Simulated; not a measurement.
## SrAlGeH (P3m1): from strained cells to moduli

```
Sr Al Ge H
1.0
     4.23028    0.00000    0.00000
    -2.11514    3.66353    0.00000
     0.00000    0.00000    4.83777
Sr Al Ge H
1 1 1 1
Direct
  0.33333 0.66667 0.00528
  0.00000 0.00000 0.46214
  0.66667 0.33333 0.56245
  0.00000 0.00000 0.09932
```

Computed, not measured; unless marked otherwise by PBEsol, all-electron LAPW, scalar-relativistic. k mesh 6×6×4, strains of ±0.008, fixed occupations, basis error target 1 meV/atom. The cell was relaxed by PAW under this functional, which moved its volume by -4 % from the database entry's. This phase needn't be the one found at ambient conditions.

The cell is trigonal and carries a residual pressure of -0.03 GPa at this level. Each strain component that symmetry leaves independent is applied at ±0.008, the ions relax wherever a strain frees them, and the stress (tension positive, GPa) is read. Shears are engineering strains, γ = 2ε.

```json
{"strain": "xx", "size": "-0.008", "σxx": "-1.2027", "σyy": "-0.3399", "σzz": "-0.0397", "σyz": "-0.1275", "σxz": "0.0000", "σxy": "0.0000"}
{"strain": "xx", "size": "+0.008", "σxx": "1.0978", "σyy": "0.2729", "σzz": "0.3224", "σyz": "0.1189", "σxz": "0.0000", "σxy": "0.0000"}
{"strain": "zz", "size": "-0.008", "σxx": "-0.2117", "σyy": "-0.2117", "σzz": "-0.3401", "σyz": "0.0000", "σxz": "0.0000", "σxy": "0.0000"}
{"strain": "zz", "size": "+0.008", "σxx": "0.1530", "σyy": "0.1530", "σzz": "0.6281", "σyz": "0.0000", "σxz": "0.0000", "σxy": "0.0000"}
{"strain": "yz", "size": "-0.008", "σxx": "-0.1485", "σyy": "0.0943", "σzz": "0.1431", "σyz": "-0.3419", "σxz": "0.0000", "σxy": "0.0000"}
{"strain": "yz", "size": "+0.008", "σxx": "0.0978", "σyy": "-0.1521", "σzz": "0.1431", "σyz": "0.3449", "σxz": "0.0000", "σxy": "0.0000"}
```

A central difference gives one constant, for example C11 ≈ (1.0978 − (-1.2027))/(0.016) = 143.8 GPa; the program then imposes the crystal's symmetry on the whole matrix.

Question: What are the independent elastic constants?

Answer: C11 = 143.8, C12 = 38.3, C13 = 22.7, C14 = 15.4, C33 = 60.5, C44 = 42.9 GPa.

Question: Is the crystal stable against homogeneous strain?

Answer: The least eigenvalue of the 6×6 matrix is 31.7 GPa, so yes.

Question: What moduli does a random aggregate of grains have?

Answer: Voigt and Reuss bounds: B from 47.0 to 57.3 and G from 38.8 to 45.3 GPa; their means are B = 52.2 and G = 42.1 GPa. Then E = 9BG/(3B + G) = 99.5 GPa, ν = (3B − 2G)/(6B + 2G) = 0.182 and B/G = 1.24, on the brittle side of Pugh's 1.75 (a rule of thumb, made for metals; it doesn't predict ductility here).

Question: With the density of 4.169 g/cm³, how fast does sound travel, and what Debye temperature follows?

Answer: 

```tsv
direction	slow (m/s)	middle (m/s)	fast (m/s)
x	2756	3918	5873
y	3121	3557	5919
z	3209	3209	3810
```

The mean of v⁻³ over directions and branches gives v_m = 3426 m/s and θ_D = (ħ/k_B) v_m (6π²n)^(1/3) = 384 K, n being atoms per volume. Young's modulus spans 55 to 147 GPa over directions, and the universal anisotropy index is 1.06.

Question: How far do the constants move if PAW replaces LAPW in the same cell?

Answer: 

```csv
constant,LAPW (GPa),PAW (GPa),difference
C11,143.8,143.9,0.1
C12,38.3,38.5,0.2
C13,22.7,22.8,0.1
C14,15.4,15.4,0.0
C33,60.5,60.4,-0.1
C44,42.9,42.8,-0.1
```

Limits of these numbers: constants at zero field, no piezoelectric stiffening; the frozen-core PAW files of the compared runs were fitted under PBE, their cores solved anew for this functional.

Cost: of two timed runs behind this (PBEsol elastic-constant; inputs of 4 atoms), the shorter took 77 s of wall time and the longer 10 min, on 2 threads of Intel Xeon Platinum 8488C (Sapphire Rapids). Launch command: `dft run input.yaml --threads 2 --pin off --max-ram 5120MiB --backend cpu --events-out ev --progress --plain --runs-dir out`. The hosts were shared, so the times are rough. The program was a development build.
